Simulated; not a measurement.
## LuCuS2

Level of theory: DFT, PBE, scalar-relativistic, no spin polarisation; plane waves to 420 eV with PAW datasets, Γ-centred 10×10×6 mesh, 0.05 eV Gaussian smearing. The datasets are the program's generated set soft_2.

```xyz
4
Lattice="3.8640 0.0000 0.0000 -1.9320 3.3463 0.0000 0.0000 0.0000 6.0992" Properties=species:S:1:pos:R:3 pbc="T T T"
Cu    1.9320    1.1154    2.4136
Lu    0.0000    2.2309    0.0202
S     1.9320    1.1154    4.7172
S     0.0000    0.0000    1.6502
```

The chain of runs began from a structure of the Materials Project database, expanded in volume; all values here are this work's own. Such entries can be computed or ordered models and not known phases.

The geometry was relaxed with PBE and stays fixed; the gap of the first row includes a band path, the others are on their meshes. A negative pressure means that the level wants a smaller cell.

| level | k-mesh | gap (eV) | P (GPa) | f electrons (Löwdin) | rough cost (core-min) |
| --- | --- | --- | --- | --- | --- |
| PBE | 10×10×6 | 1.39 | 0.0 | 13.99 | – |
| r²SCAN | 10×10×6, 500 eV | 1.66 | -1.5 | 13.99 | 1.9 |
| PBE with spin–orbit coupling | 10×10×6 | 1.38 | -0.1 | 13.99 | 7 |
| LDA | 10×10×6 | 1.29 | -6.9 | 13.99 | 0.8 |

Question: Give the gap and the pressure for HSE06 (6×6×4).

Answer: Gap 2.46 eV, pressure 0.3 GPa; cost of the order of 5 core-minutes.

Question: And under PBEsol (10×10×6): gap, pressure?

Answer: Gap 1.32 eV, pressure -4.1 GPa; cost roughly 50 core-seconds.

**Why the levels differ.**

To first order a pressure P at this geometry moves the equilibrium volume by ΔV/V ≈ P/B0, with B0 = 77 GPa from PBE's equation of state: r²SCAN −1.54/77.4 = −2.0 %, about 19.3 Å³/atom; PBEsol −4.07/77.4 = −5.3 %, about 18.7 Å³/atom; LDA −6.92/77.4 = −8.9 %, about 18.0 Å³/atom; HSE06 0.29/77.4 = +0.4 %, about 19.8 Å³/atom (from 19.72). These are estimates, not relaxations, and those over 6 % overshoot where the cell shrinks, since it stiffens.

The pressures rise from LDA over PBEsol to PBE. The gradient terms favour an uneven density and so weaken the binding; PBEsol's are smaller than PBE's, and LDA has none.

Spin–orbit coupling leaves the gap on the mesh nearly as it is, so the states at the edges carry little orbital momentum on heavy atoms, or both edges shift alike.

HSE06 widens the gap from 1.39 to 2.46 eV (meshes differ): its quarter of short-range exact exchange removes part of the self-interaction that holds occupied states too high in PBE.

Kohn–Sham gaps of semilocal functionals lie under measured ones, often by a third or more.

The hybrid's mesh is coarser. The hybrid's pressure is less tightly converged. Pressures are a third of the stress tensor's trace; costs are rough, on shared cores (Arm Neoverse N1).

LuCuS2 comes out as a semiconductor at every level, as expected for Lu(III), Cu(I) and sulfide, with a full 4f shell and a full Cu 3d shell. In the given structure Cu sits in a sulfur tetrahedron and Lu in a sulfur octahedron. The valence edge is then probably Cu 3d–S 3p antibonding in character and the conduction edge mainly Lu 5d, so the gap depends strongly on how a functional places the compact Cu 3d shell relative to sulfur. The filled 4f shell is probably a spectator.

Because the geometry is fixed, the spread in gaps is electronic and not an effect of volume. Nor does the gap follow the pressure: r²SCAN wants a smaller cell than PBE yet gives a wider gap. The weak effect of spin–orbit coupling does not rule out a Lu 5d conduction edge, since a crystal field that leaves a single orbital lowest quenches its orbital momentum. Nothing here tests whether this arrangement of the cations is favoured over others.
